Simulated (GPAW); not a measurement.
# InCo3N (Pm-3m) in GPAW: further runs

Runs on InCo3N. Level: PBEsol. Tasks: single point.

All numbers are computed with GPAW 26.7.0; they aren't measurements. Logs are shortened: lines on timing, memory, paths and dates and some standing lists are left out, and cuts for length are marked. The log counts tension as positive stress, the text compression.

### Step 1. Starting point

Symmetry: Pm-3m, No. 221, cubic system. Conventional cell: a = 3.827 Å, b = 3.827 Å, c = 3.827 Å, α = 90.00°, β = 90.00°, γ = 90.00°. In (site symmetry m-3m) is surrounded by 12 Co at 2.71 Å. Co (site symmetry 4/mmm) has 2 N at 1.91 Å as nearest neighbours. Around N (site symmetry m-3m) lie 6 Co at 1.91 Å.

The cell comes from a database or a generator and needn't be the stable form of this composition.

### Step 2. Single point, PBEsol

The input, run.py:

```python
from ase.dft.bandgap import bandgap
from ase.io import read, write
from ase.units import GPa
from gpaw import GPAW, PW, setup_paths

setup_paths.insert(0, '.')

atoms = read('POSCAR')

calc = GPAW(mode=PW(800),
            xc='PBEsol',
            kpts={'size': (5, 5, 5), 'gamma': True},
            occupations={'name': 'fermi-dirac', 'width': 0.05},
            nbands=42,
            convergence={'density': 1e-05, 'energy': 1e-05},
            maxiter=150,
            txt='gpaw.txt')
atoms.calc = calc
energy = atoms.get_potential_energy()
forces = atoms.get_forces()
stress = atoms.get_stress()
calc.write('gs.gpw')
write('result.traj', atoms)
print(f'Energy: {energy:.6f} eV')
print('Forces (eV/A):')
print(forces.round(4))
print('Stress (GPa):', (stress / GPa).round(3))
print('Fermi level:', round(calc.get_fermi_level(), 4), 'eV')
print(f'Gap: {bandgap(calc)[0]:.4f} eV, direct: {bandgap(calc, direct=True)[0]:.4f} eV')
```

The input, POSCAR:

```
InCo3N
1.0
    3.8271013967      0.0000000000      0.0000000000
    0.0000000000      3.8271013967      0.0000000000
    0.0000000000      0.0000000000      3.8271013967
In Co N
1 3 1
Direct
    0.0000000000      0.0000000000      0.0000000000
    0.0000000000      0.5000000000      0.5000000000
    0.5000000000      0.0000000000      0.5000000000
    0.5000000000      0.5000000000      0.0000000000
    0.5000000000      0.5000000000      0.5000000000
```

Potentials or basis: PAW data sets generated in the run's folder for this functional, pw.

The run is started by

```console
> gpaw-setup -f PBEsol Co In N
> OMP_NUM_THREADS=1 python run.py
```

gpaw.txt:

```text
__  _  _
 | _ |_)|_||  |
 |__||  | ||/\| - 26.7.0

Input parameters:
  mode=PW(ecut=800.0),
  convergence={'density': 1e-05, 'energy': 1e-05},
  kpts=MonkhorstPack(size=(5, 5, 5), gamma=True),
  maxiter=150,
  nbands=42,
  occupations=Occupations(name='fermi-dirac', width=0.05),
  xc=XC(name='PBEsol')

Diagonalizing LCAO Hamiltonian
Converting LCAO to pw mode
   .--------.
  /|        |
 * |        |
 | |        |
 |Co  N     |
 | .-Co-----.
 |/   Co   /
 In-------*

Atoms  # Å, Bohr magnetons
|   | symbol |        x |        y |        z |    initial magnetic moments |
|---|--------|----------|----------|----------|-----------------------------|
| 0 |     In | 0.000000 | 0.000000 | 0.000000 | ( 0.0000,  0.0000,  0.0000) |
| 1 |     Co | 0.000000 | 1.913551 | 1.913551 | ( 0.0000,  0.0000,  0.0000) |
| 2 |     Co | 1.913551 | 0.000000 | 1.913551 | ( 0.0000,  0.0000,  0.0000) |
| 3 |     Co | 1.913551 | 1.913551 | 0.000000 | ( 0.0000,  0.0000,  0.0000) |
| 4 |      N | 1.913551 | 1.913551 | 1.913551 | ( 0.0000,  0.0000,  0.0000) |

Unit cell  # Å
| periodic |        x |        y |        z |  lengths |    angles |
|----------|----------|----------|----------|----------|-----------|
|      yes | 3.827101 | 0.000000 | 0.000000 | 3.827101 | 90.000000 |
|      yes | 0.000000 | 3.827101 | 0.000000 | 3.827101 | 90.000000 |
|      yes | 0.000000 | 0.000000 | 3.827101 | 3.827101 | 90.000000 |

Number of symmetries: 48
Symmetry operations  # r_c * U_cc + t_c -> r_c
|    | kind |            matrix            |
|----|------|------------------------------|
|  0 |  E   |  1, 0, 0,  0, 1, 0,  0, 0, 1 |
|  1 |  σ   |  1, 0, 0,  0, 1, 0,  0, 0,-1 |
|  2 |  σ   |  1, 0, 0,  0, 0, 1,  0, 1, 0 |
|  3 |  C4  |  1, 0, 0,  0, 0, 1,  0,-1, 0 |
|  4 |  C4  |  1, 0, 0,  0, 0,-1,  0, 1, 0 |
|  5 |  σ   |  1, 0, 0,  0, 0,-1,  0,-1, 0 |
|  6 |  σ   |  1, 0, 0,  0,-1, 0,  0, 0, 1 |
|  7 |  C2  |  1, 0, 0,  0,-1, 0,  0, 0,-1 |
|  8 |  σ   |  0, 1, 0,  1, 0, 0,  0, 0, 1 |
|  9 |  C2  |  0, 1, 0,  1, 0, 0,  0, 0,-1 |
| 10 |  C3  |  0, 1, 0,  0, 0, 1,  1, 0, 0 |
| 11 |  S6  |  0, 1, 0,  0, 0, 1, -1, 0, 0 |
| 12 |  S6  |  0, 1, 0,  0, 0,-1,  1, 0, 0 |
| 13 |  C3  |  0, 1, 0,  0, 0,-1, -1, 0, 0 |
| 14 |  C4  |  0, 1, 0, -1, 0, 0,  0, 0, 1 |
| 15 |  S4  |  0, 1, 0, -1, 0, 0,  0, 0,-1 |
| 16 |  C3  |  0, 0, 1,  1, 0, 0,  0, 1, 0 |
| 17 |  S6  |  0, 0, 1,  1, 0, 0,  0,-1, 0 |
| 18 |  σ   |  0, 0, 1,  0, 1, 0,  1, 0, 0 |
| 19 |  C4  |  0, 0, 1,  0, 1, 0, -1, 0, 0 |
| 20 |  C2  |  0, 0, 1,  0,-1, 0,  1, 0, 0 |
| 21 |  S4  |  0, 0, 1,  0,-1, 0, -1, 0, 0 |
| 22 |  S6  |  0, 0, 1, -1, 0, 0,  0, 1, 0 |
| 23 |  C3  |  0, 0, 1, -1, 0, 0,  0,-1, 0 |
| 24 |  S6  |  0, 0,-1,  1, 0, 0,  0, 1, 0 |
| 25 |  C3  |  0, 0,-1,  1, 0, 0,  0,-1, 0 |
| 26 |  C4  |  0, 0,-1,  0, 1, 0,  1, 0, 0 |
| 27 |  σ   |  0, 0,-1,  0, 1, 0, -1, 0, 0 |
| 28 |  S4  |  0, 0,-1,  0,-1, 0,  1, 0, 0 |
| 29 |  C2  |  0, 0,-1,  0,-1, 0, -1, 0, 0 |
| 30 |  C3  |  0, 0,-1, -1, 0, 0,  0, 1, 0 |
| 31 |  S6  |  0, 0,-1, -1, 0, 0,  0,-1, 0 |
| 32 |  C4  |  0,-1, 0,  1, 0, 0,  0, 0, 1 |
| 33 |  S4  |  0,-1, 0,  1, 0, 0,  0, 0,-1 |
| 34 |  S6  |  0,-1, 0,  0, 0, 1,  1, 0, 0 |
| 35 |  C3  |  0,-1, 0,  0, 0, 1, -1, 0, 0 |
| 36 |  C3  |  0,-1, 0,  0, 0,-1,  1, 0, 0 |
| 37 |  S6  |  0,-1, 0,  0, 0,-1, -1, 0, 0 |
| 38 |  σ   |  0,-1, 0, -1, 0, 0,  0, 0, 1 |
| 39 |  C2  |  0,-1, 0, -1, 0, 0,  0, 0,-1 |
| 40 |  σ   | -1, 0, 0,  0, 1, 0,  0, 0, 1 |
| 41 |  C2  | -1, 0, 0,  0, 1, 0,  0, 0,-1 |
| 42 |  C2  | -1, 0, 0,  0, 0, 1,  0, 1, 0 |
| 43 |  S4  | -1, 0, 0,  0, 0, 1,  0,-1, 0 |
| 44 |  S4  | -1, 0, 0,  0, 0,-1,  0, 1, 0 |
| 45 |  C2  | -1, 0, 0,  0, 0,-1,  0,-1, 0 |
| 46 |  C2  | -1, 0, 0,  0,-1, 0,  0, 0, 1 |
| 47 |  i   | -1, 0, 0,  0,-1, 0,  0, 0,-1 |

BZ-sampling:
  Number of BZ points: 125
  Number of IBZ points: 10

  Monkhorst-Pack size: [5, 5, 5]
  Monkhorst-Pack shift: [0, 0, 0]

K-points  # in reciprocal-cell coordinates
|   |                                coordinates |     weight |
|---|--------------------------------------------|------------|
| 0 | (  0.00000000,   0.00000000,   0.00000000) | 0.00800000 |
| 1 | (  0.20000000,   0.00000000,   0.00000000) | 0.04800000 |
| 2 | (  0.20000000,   0.20000000,   0.00000000) | 0.09600000 |
| 3 | (  0.20000000,   0.20000000,   0.20000000) | 0.06400000 |
| 4 | (  0.40000000,   0.00000000,   0.00000000) | 0.04800000 |
| 5 | (  0.40000000,   0.20000000,   0.00000000) | 0.19200000 |
| 6 | (  0.40000000,   0.20000000,   0.20000000) | 0.19200000 |
| 7 | (  0.40000000,   0.40000000,   0.00000000) | 0.09600000 |
| 8 | (  0.40000000,   0.40000000,   0.20000000) | 0.19200000 |
| 9 | (  0.40000000,   0.40000000,   0.40000000) | 0.06400000 |

Plane wave coefficients: 2911
Cutoff: 800.0 eV

Spin-components: 1 (collinear spins)
Bands:           42
Projectors:      29
Spin-degeneracy: 2
Datatype:        complex128

Parallelization:
  kpt:    1
  domain: 1
  band:   1

Density:
  Valence electrons: 45.0
  Components: 1
  Grid points: [25 25 25]
  Charge: 0.0  # |e|

Potential:
  Grid points: [25 25 25]

species:
  In:
    name:    Indium
    Z:       49.0
    valence: 13
    core:    36
    charge:  0.0  # [|e|]
    compensation charges:
      type: gauss
      rc: 0.36  # [Å]
      lmax: 2
    cutoffs:
      filter: 2.09  # [Å]
      core: 2.48  # [Å]
    projectors
    | kind |    occ | energy [eV] | rcut [Å] |
    |------|--------|-------------|----------|
    |   5s |  2.000 |      -8.248 |    1.185 |
    |   5p |  1.000 |      -2.521 |    1.244 |
    |   4d | 10.000 |     -18.596 |    1.148 |
    |    s |        |      18.964 |    1.185 |
    |    p |        |      24.691 |    1.244 |
    |    d |        |       8.615 |    1.148 |

    Using partial waves for In as LCAO basis

  Co:
    name:    Cobalt
    Z:       27.0
    valence: 9
    core:    18
    charge:  0.0  # [|e|]
    compensation charges:
      type: gauss
      rc: 0.32  # [Å]
      lmax: 2
    cutoffs:
      filter: 1.87  # [Å]
      core: 2.55  # [Å]
    projectors
    | kind |    occ | energy [eV] | rcut [Å] |
    |------|--------|-------------|----------|
    |   4s |  2.000 |      -5.488 |    1.005 |
    |   4p |  0.000 |      -1.248 |    1.058 |
    |   3d |  7.000 |      -8.230 |    1.005 |
    |    s |        |      21.723 |    1.005 |
    |    p |        |      25.963 |    1.058 |
    |    d |        |      18.981 |    1.005 |

    Using partial waves for Co as LCAO basis

  N:
    name:    Nitrogen
    Z:       7.0
    valence: 5
    core:    2
    charge:  0.0  # [|e|]
    compensation charges:
      type: gauss
      rc: 0.18  # [Å]
      lmax: 2
    cutoffs:
      filter: 1.11  # [Å]
      core: 0.96  # [Å]
    projectors
    | kind |    occ | energy [eV] | rcut [Å] |
    |------|--------|-------------|----------|
    |   2s |  2.000 |     -18.455 |    0.603 |
    |   2p |  3.000 |      -7.035 |    0.529 |
    |    s |        |       8.756 |    0.603 |
    |    p |        |      20.177 |    0.529 |
    |    d |        |       0.000 |    0.577 |

    Using partial waves for N as LCAO basis

Reference energy: -274985.160788  # eV

eigensolver:
  PPCG
  Converge bands: occupied
  niter=2

density mixing:
  MSR1-Mixer
  Pratt-step length: 0.05
  Maximum mixing coefficient: 0.75
  Old densities: 10
  SVD Regularization: 0.005
  Good broyden scale: 1.0
  Trust region scale: 1.0
  Backstep threshold: 4.0
  History deletion threshold: 6.0
  Fourier metric: weight=20.0, sigma=0.015

occupation numbers:
  Fermi-Dirac:
    width: 0.0500  # eV

poisson solver:
  ecut: 6400.0  # eV

xc functional:
  name: PBEsol with 2 nearest neighbor stencil

convergence criteria:
- Maximum integral of absolute [dens]ity change: 1e-05 electrons / valence electron
- Maximum [total energy] change in last 3 cyles: 1e-05 eV / valence electron
- Maximum integral of absolute [eigenst]ate change: 4e-08 eV^2 / valence electron
maximum number of iterations: 150

SCF iterations
|iter     | |      energy | eigst |  dens |
|---------|-|-------------|-------|-------|
|iter:   1| |  -40.593966 | +0.53 |       |
|iter:   2| |  -40.257523 | -1.51 | -1.16 |
|iter:   3| |  -39.388405 | -1.80 | -1.27 |
|iter:   4| |  -39.268970 | -2.61 | -1.60 |
|iter:   5| |  -39.252070 | -2.93 | -1.84 |
|iter:   6| |  -39.255343 | -3.83 | -2.38 |
|iter:   7| |  -39.255882 | -4.57 | -2.68 |
|iter:   8| |  -39.255901 | -5.45 | -3.23 |
|iter:   9| |  -39.255895c| -6.93 | -4.15 |
|iter:  10| |  -39.255895c| -7.95c| -4.81 |
|iter:  11| |  -39.255895c| -8.26c| -5.13c|

Converged in 11 steps
Energy contributions relative to reference atoms: (reference = -274985.160788)

Energy contributions:
  Kinetic:          55.834529
  Coulomb:         -46.337689
  Zero:             -0.019706
  External:          0.000000
  Xc:              -48.703040
  Entropy:          -0.059978
  Spinorbit:         0.000000
  ----------------------------
  Free energy:     -39.285884
  Extrapolated:    -39.255895

dipole moment: (-23.166455, -23.166455, -23.166455)  # |e|*Ang

Fermi level: 11.090
Eigenvalues  # (at kpt = [0.000, 0.000, 0.000])
| band index |      eig [eV] | occ [0-2] |
|------------|---------------|-----------|
|          0 |        -6.411 |     2.000 |
|        ... |               |           |
|         15 |         9.879 |     2.000 |
|         16 |         9.879 |     2.000 |
|         17 |        10.240 |     2.000 |
|         18 |        10.240 |     2.000 |
|         19 |        10.240 |     2.000 |
|         20 |        10.914 |     1.943 |
|         21 |        10.914 |     1.943 |
|         22 |        10.914 |     1.943 |
|         23 |        11.179 |     0.289 |
|         24 |        12.753 |     0.000 |
|         25 |        13.527 |     0.000 |
|         26 |        13.527 |     0.000 |
|         27 |        13.527 |     0.000 |
|         28 |        16.997 |     0.000 |
|         29 |        16.997 |     0.000 |
|         30 |        20.669 |     0.000 |
|        ... |               |           |
|         41 |        28.116 |     0.000 |

No gap
No difference between direct/indirect transitions

Forces  # eV/Ang
|        x |        y |        z |
|----------|----------|----------|
|  0.00000 |  0.00000 |  0.00000 |  # In   0
|  0.00000 |  0.00000 |  0.00000 |  # Co   1
|  0.00000 |  0.00000 |  0.00000 |  # Co   2
|  0.00000 |  0.00000 |  0.00000 |  # Co   3
| -0.00000 | -0.00000 | -0.00000 |  # N    4

Stress tensor  # eV/Ang^3
|         x |         y |        z |
|-----------|-----------|----------|
|  0.047461 | -0.000000 | 0.000000 |
| -0.000000 |  0.047461 | 0.000000 |
|  0.000000 |  0.000000 | 0.047461 |

# Writing to gs.gpw (mode='')
```

Wall time 23 s (1 thread of Arm Neoverse V2, shared host); peak memory 0.2 GiB.

What came out:

```
Free energy            : -39.2859 eV
Pressure               : -7.6 GPa
Band gap on the k mesh : none (metal or under the smearing width)
```

Levels at points of the mesh, in eV from the Fermi level:
```csv
k point,band 20,band 21,band 22,band 23,band 24,band 25
"(0.00, 0.00, 0.00)",-0.85,-0.18,-0.18,-0.18,0.09,1.66
```

Caveat: the run has no spin polarisation.

### Step 3. Single point, PBEsol, collinear spin, ferromagnetic start

run.py, as its differences from that of step 2:

```diff
@@ -8,2 +8,3 @@
 atoms = read('POSCAR')
+atoms.set_initial_magnetic_moments([0.0, 2.0, 2.0, 2.0, 0.0])
 
@@ -27,2 +28,3 @@
 print('Stress (GPa):', (stress / GPa).round(3))
+print('Moments:', calc.get_magnetic_moments().round(3))
 print('Fermi level:', round(calc.get_fermi_level(), 4), 'eV')
```

POSCAR is that of step 2.

Potentials or basis: PAW data sets generated in the run's folder for this functional, pw.

The run is started by

```console
> gpaw-setup -f PBEsol Co In N
> OMP_NUM_THREADS=1 python run.py
```

It took 47 s on 1 thread of Arm Neoverse V2, shared host; peak memory 0.22 GiB.

Results (log left out):

```yaml
Free_energy: -39.4368 eV
Pressure: -5.2 GPa
Band_gap_on_the_k_mesh: none (metal or under the smearing width)
Net_moment: 2.61 μB per cell
Site_moments: In -0.03; Co +0.87; N +0.05 μB
```

Levels at points of the mesh, in eV from the Fermi level:
Spin up:
```
           k point  band 20  band 21  band 22  band 23  band 24  band 25  band 26  band 27  band 28  band 29
(0.00, 0.00, 0.00)    -1.26    -0.89    -0.89    -0.89    -0.56     1.30     2.41     2.41     2.41     5.63
```
Spin down:
```
           k point  band 19  band 20  band 21  band 22  band 23  band 24
(0.00, 0.00, 0.00)    -0.66    -0.66     0.32     0.32     0.32     0.49
```
